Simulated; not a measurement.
# CsSb: the band gap up the ladder of functionals

The task here is to estimate one member of a computed series from the others.

Program: an electronic-structure code. PAW datasets, plane waves. Spin-unpolarised throughout; all numbers are computed.

**The cell**

The cell was relaxed beforehand with r2SCAN.

Space group P2_12_12_1 (No. 19), orthorhombic; conventional cell a = 7.450 Å, b = 7.723 Å, c = 13.441 Å, 48.33 Å³ an atom. Near Cs stand 6 Sb at 3.84–4.16 Å and 2 Cs at 4.13–4.23 Å; near Cs stand 5 Sb at 3.82–3.99 Å and 2 Cs at 4.13–4.23 Å; near Sb stand 2 Sb at 2.87–2.89 Å and 6 Cs at 3.82–4.04 Å; near Sb stand 2 Sb at 2.87–2.89 Å and 5 Cs at 3.84–4.16 Å.

The structure in full:

```
Cs Sb
1.0
     7.44999    0.00000    0.00000
     0.00000    7.72282    0.00000
     0.00000    0.00000   13.44056
Cs Sb
8 8
Cartesian
  4.4159 6.9091 7.8446
  6.1470 2.5957 9.6455
  3.0341 3.0477 12.3162
  2.4220 1.2658 3.7950
  0.6909 4.6752 5.5959
  6.7590 0.8137 1.1243
  1.3030 6.4571 10.5153
  5.0280 5.1272 2.9252
  4.3914 3.3505 6.3206
  0.6664 0.5109 7.1200
  5.0363 6.3564 11.9203
  3.0586 7.2120 0.3997
  2.4137 2.4950 8.2406
  6.1387 1.3664 5.2000
  6.7836 4.3723 13.0409
  1.3113 5.2278 1.5203
```

Set-up of the first run:

input.yaml reads:

```yaml
crystal:
  lattice:
    - [7.449988547, 0.0, 0.0]
    - [0.0, 7.7228248694, 0.0]
    - [0.0, 0.0, 13.4405558604]
  atoms:
    - { symbol: Cs, position: [0.5927437913, 0.8946314037, 0.5836528549] }
    - { symbol: Cs, position: [0.8250993341, 0.3361021515, 0.7176423342] }
    - { symbol: Cs, position: [0.4072562087, 0.3946314037, 0.9163471451] }
    - { symbol: Cs, position: [0.3250993341, 0.1638978485, 0.2823576658] }
    - { symbol: Cs, position: [0.0927437913, 0.6053685963, 0.4163471451] }
    - { symbol: Cs, position: [0.9072562087, 0.1053685963, 0.0836528549] }
    - { symbol: Cs, position: [0.1749006659, 0.8361021515, 0.7823576658] }
    - { symbol: Cs, position: [0.6749006659, 0.6638978485, 0.2176423342] }
    - { symbol: Sb, position: [0.5894484621, 0.4338501957, 0.4702634827] }
    - { symbol: Sb, position: [0.0894484621, 0.0661498043, 0.5297365173] }
    - { symbol: Sb, position: [0.6760078789, 0.8230666096, 0.8868886478] }
    - { symbol: Sb, position: [0.4105515379, 0.9338501957, 0.0297365173] }
    - { symbol: Sb, position: [0.3239921211, 0.3230666096, 0.6131113522] }
    - { symbol: Sb, position: [0.8239921211, 0.1769333904, 0.3868886478] }
    - { symbol: Sb, position: [0.9105515379, 0.5661498043, 0.9702634827] }
    - { symbol: Sb, position: [0.1760078789, 0.6769333904, 0.1131113522] }
kpoints:
  mp_grid: { grid: [4, 4, 2] }
  band_path:
    path:
      - [[0.0, 0.0, 0.0], [0.5, 1.488899648025e-18, 2.860149369702e-34], [0.5, 0.5, -9.982133840414e-35], [7.394099432604e-35, 0.5, -3.858362753744e-34], [0.0, 0.0, 0.0], [-4.796245263194e-51, 1.647694211074e-50, 0.5], [0.5, 1.488899648025e-18, 0.5], [0.5, 0.5, 0.5], [1.18021185638e-34, 0.5, 0.5], [-4.796245263194e-51, 1.647694211074e-50, 0.5]]
      - [[0.5, 1.488899648025e-18, 2.860149369702e-34], [0.5, 1.488899648025e-18, 0.5]]
      - [[7.394099432604e-35, 0.5, -3.858362753744e-34], [1.18021185638e-34, 0.5, 0.5]]
      - [[0.5, 0.5, -9.982133840414e-35], [0.5, 0.5, 0.5]]
    npoints: 10
hamiltonian:
  xc: pbe
scf:
  occupations: { method: fermi_dirac, width: 0.02 }
  n_extra_bands: 8
output:
  forces: true
  stress: true
  eigenvalues: true
  write_density: true
  write_potential: true
  elf: true
  volumetric_format: npy
```

Among the steps run: PBE band path; Single point with r2SCAN; HSE06; PBE+SOC at the same geometry; PBE0.

One of the session's tables, all rows but one given; the rest of the session is left out.

```
  level  gap (eV)
    PBE      0.58
 r2SCAN      0.81
  HSE06      1.11
PBE+SOC      0.54
   PBE0         ?
```

Q: Estimate the row for PBE0 from the others.

As computed: gap (eV): 1.77. In the column «gap (eV)» it is the highest.

Meshes: PBE 4×4×2, r2SCAN 4×4×2, HSE06 2×2×2, PBE+SOC 4×4×2, PBE0 2×2×2

The gap runs from 0.54 eV (PBE+SOC) to 1.77 eV (PBE0). PBE reaches 52 % of the HSE06 value, and r2SCAN 73 %. PBE0 lies 0.66 eV above HSE06, which differs from it by screening the long-range exchange.

Limits of these values: Warnings in the runs' records: stress scf threshold loose, stress exchange threshold loose.

Run times: 5 timed runs behind this (inputs of 16 atoms) took 25 s to 3.7 min of wall time each (median 37 s), on one NVIDIA H100 GPU, with 2 threads of AMD EPYC 7R13 (Zen 3). Among them: r2SCAN single point, 25 s; PBE band structure, 37 s; PBE0 single point, 3.5 min; HSE06 single point, 3.7 min. This isn't a like-for-like benchmark. The hosts were shared with other jobs. The program was a development build.
